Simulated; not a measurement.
**MnO: a scan of SCF settings**

System: MnO, a measured crystal structure (space group Fm-3m); the cell holds 2 atoms. The computed pressure is over 10 GPa in size, so the cell is far from the computed equilibrium volume. Source: COD entry 9006658; the sample's temperature and pressure aren't taken into account, and it need not be the stable phase.

```xyz
2
Lattice="0.0000 2.2229 2.2229 2.2229 0.0000 2.2229 2.2229 2.2229 0.0000" Properties=species:S:1:pos:R:3 pbc="T T T"
Mn    0.0000    0.0000    0.0000
O     2.2229    2.2229    2.2229
```

Atoms are numbered from 1 in the order listed.

Method: DFT, PBE, PAW, plane waves, scalar-relativistic.

- Plane-wave cutoff: 420 eV
- k-point mesh: 8×8×8 (Γ-centred)
- Occupations: Gaussian smearing, 0.05 eV
- Spin: off

The starting density is a sum of atomic densities corrected by a trained network, so it is already close to self-consistency.

A semilocal functional without U tends to delocalise d and f electrons, and can give a metal where the real compound is an insulator. Spin is off, though the compound may be magnetic.

Launched as:
```sh
dft run input.yaml --threads 2 --pin off --max-ram 5120MiB --backend cpu --events-out ev --progress --plain --runs-dir out
```

Machine: 2 threads of Arm Neoverse V1, on a shared host.

One run per row. The search for lower states is off throughout, and rows that name a mixer don't switch to direct minimisation unless they say so. “A, then B” is a new run with the settings A changed by B. Counts include iterations that the program adds to test a close or to solve more bands, and some failed runs stop two short of their limit.

| settings | iteration limit | outcome | wall time (s) | result against the default run |
| --- | --- | --- | --- | --- |
| default SCF settings | default | converged in 6 iterations | 0.54 | reference |
| k-point mesh 4x4x4 | 70 | converged in 6 iterations | 0.35 | free energy shifted by -13.3 meV/atom, pressure -34.9 GPa against -34.2 |
| MSR1 mixing, preconditioner Resta | 70 | converged in 6 iterations | 0.52 | the same free energy, Resta's filter was dropped, as the levels read as a metal's, so the mixing went unfiltered |
| Broyden, β 0.7, preconditioner Kerker scaled by the density of states | 70 | converged in 13 iterations | 0.71 | the same free energy |
| Broyden, β 0.7, preconditioner Resta | 70 | converged in 6 iterations | 0.54 | the same free energy, Resta's filter was dropped, as the levels read as a metal's, so the mixing went unfiltered |
| direct minimisation | 150 | converged in 4 iterations | 1 | the same free energy |
| linear mixing, β 0.05, no preconditioner | 70 | not converged after 70 iterations | 1.7 | slow |
| linear mixing, β 0.05, no preconditioner, then iteration limit raised to 200 | 200 | converged in 94 iterations | 2.4 | the same free energy |
| linear mixing, β 0.05, no preconditioner, then Kerker preconditioner added | 70 | not converged after 70 iterations | 1.8 | slow |
| linear mixing, β 0.05, no preconditioner, then β raised to 0.5 | 70 | not converged after 70 iterations | 5.7 | cycles |
| linear mixing, β 0.05, no preconditioner, then mixing history raised to 8 | 70 | converged in 7 iterations | 0.55 | the same free energy |
| Fermi–Dirac smearing, width 0.15 eV | 70 | converged in 6 iterations | 0.53 | free energy shifted by -126 meV/atom, zero-width estimate shifted by -17.1 meV/atom, pressure -31.5 GPa against -34.2 |
| fixed occupations | 70 | input refused | 0.05 | inconsistent input (scf.occupations.method, magnetization): a σ = 0 step fill (method: fixed, [...] |
| fixed occupations, then Fermi–Dirac smearing of 0.1 eV | 70 | converged in 6 iterations | 0.53 | free energy shifted by -59.8 meV/atom, zero-width estimate shifted by -5.1 meV/atom, pressure -32.8 GPa against -34.2 |
| linear mixing, β 0.1, no preconditioner | 70 | converged in 47 iterations | 1.4 | the same free energy |
| cutoff 700 eV | default | converged in 6 iterations | 0.75 | free energy shifted by -4.1 meV/atom, pressure -34.3 GPa against -34.2 |

With the default settings (MSR1 mixing, preconditioner none) the run converges, with no gap on the k-mesh. At the default threshold and band count the same state takes 4 iterations at best (“direct minimisation”) and 94 at worst (“linear mixing, β 0.05, no preconditioner, then iteration limit raised to 200”). 4 of 16 runs gave no result.
